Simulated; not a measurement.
Theory: DFT PBE, scalar-relativistic, plane waves, PAW. All cells share a 420 eV cutoff and Γ-centred k meshes spaced about 0.3 Å⁻¹ or finer (0.25 for metals, 2π included). No spin polarisation.

A search over trial structures of Ba₂Bi₃ gave this relaxed cell.

```
Ba Bi
1.0
    -2.44433    3.96082    5.13260
     2.44433   -3.96082    5.13260
     2.44433    3.96082   -5.13260
Ba Bi
2 3
Direct
  0.77799 0.77799 0.00000
  0.22201 0.22201 0.00000
  0.79438 0.50000 0.29438
  0.20562 0.50000 0.70562
  0.50000 0.00000 0.50000
```

Problem. Is it a true minimum?

Solution. As far as tested, yes. The phonons on a 2×2×2 q mesh of the computed 5-atom cell show no imaginary mode. (Phonon run: 8×8×8 k mesh, Gaussian smearing of 0.10 eV.) After random moves of the atoms it relaxes back. The optical modes at Γ run from 37 to 101 cm⁻¹. Ba has 8 Bi at 3.69–3.76 Å, 7 Ba at 4.56–4.89 Å and 2 Bi at 4.57 Å; Bi on a site of symmetry m2m has 3 Bi at 3.26–3.38 Å and 6 Ba at 3.69–3.72 Å; around Bi on a site of symmetry mmm lie 4 Bi at 3.38 Å and 4 Ba at 3.76 Å. It has the structure into which a measured cell (COD) relaxes. The phonon run warned that its eigensolver hadn't fully converged.

These runs have no spin–orbit coupling, which can matter for Bi. Phonons of metals hang on the k mesh and the smearing.

Wall-clock times, where recorded: PBE cell relaxation (3 runs, 5 atoms), 2.8 to 5.5 min each on one thread; PBE phonon run, 34 min on 3 threads. They ran on Intel Xeon at 2.7 GHz. Launch command of the longest: `dft run input.yaml --threads 3 --pin off --max-ram 7680MiB --backend cpu --events-out ev --progress --plain --runs-dir out`. This isn't a like-for-like benchmark. The hosts were shared, and the program was a development build.
